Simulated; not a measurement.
**CaBr2: the cell at several levels of theory**

The task here is to estimate one member of a computed series from the others.

Program: an electronic-structure code. PAW datasets, plane waves, zero pressure. No spin polarisation and no zero-point or thermal motion.

## The system as given

Space group P4_2/mnm (No. 136), tetragonal; conventional cell a = 6.808 Å, c = 4.380 Å, 33.83 Å³ an atom. Ca has 6 Br at 2.90–2.91 Å; Br has 3 Ca at 2.90–2.91 Å.

Structure file:

Space group P4_2/mnm (No. 136). a = 6.808 Å, b = 6.808 Å, c = 4.380 Å, α = 90.00°, β = 90.00°, γ = 90.00°
```tsv
atom	site	symmetry	x	y	z
Ca	2a	m.mm	0.0000	0.0000	0.0000
Br	4f	m.2m	0.8023	0.1977	0.5000
```

Set-up of the first run:

input.yaml reads:

```yaml
crystal:
  lattice:
    - [6.80812474, 0.0, 0.0]
    - [0.0, 6.80812474, 0.0]
    - [0.0, 0.0, 4.37986693]
  atoms:
    - { symbol: Ca, position: [0.0, 0.0, 0.0] }
    - { symbol: Ca, position: [0.5, 0.5, 0.5] }
    - { symbol: Br, position: [0.80228098, 0.19771902, 0.5] }
    - { symbol: Br, position: [0.69771902, 0.69771902, 0.0] }
    - { symbol: Br, position: [0.30228098, 0.30228098, 0.0] }
    - { symbol: Br, position: [0.19771902, 0.80228098, 0.5] }
kpoints:
  mp_grid: { grid: [4, 4, 6] }
hamiltonian:
  xc: pbe
scf:
  occupations: { method: fermi_dirac, width: 0.02 }
relax:
  f_tol: 0.005
  cell: {}
output:
  write_density: true
  write_potential: true
  elf: true
  volumetric_format: npy
```

Launch:

```
$ dft run input.yaml --threads 4 --pin off --max-ram 5529MiB --backend cpu --events-out ev --progress --plain --runs-dir out
```

Steps of the session up to this table: Relaxing with PBE; Relaxing with r2SCAN; PBEsol: cell and atoms; Relaxing with LDA.

One table of the session follows, with a row left open; its other results are not shown here.

| level | a (Å) | c (Å) | volume (Å³/atom) |
| --- | --- | --- | --- |
| PBE | 6.862 | 4.401 | 34.543 |
| r2SCAN | 6.810 | 4.359 | 33.693 |
| PBEsol | ? | ? | ? |
| LDA | 6.623 | 4.247 | 31.044 |

Q: Estimate the row for PBEsol from the others.

The run gave: a (Å): 6.737; c (Å): 4.322; volume (Å³/atom): 32.695. In the column «a (Å)» it lies between LDA (6.623) and r2SCAN (6.810).

From the start to the first minimum the volume moved by +2.1 %. The volume runs from LDA (least) to PBE (most), a spread of 11.3 %, or 3.6 % in length if all axes shared it alike.

Wall-clock times with 6 atoms in the input: PBE relaxation, 9.2 s; LDA relaxation, 9.5 s; PBEsol relaxation, 11 s; r2SCAN relaxation, 22 s. They ran on 4 threads of Arm Neoverse V2. The times give a sense of scale, and aren't a controlled comparison. The hosts were shared, and the program was a development build.
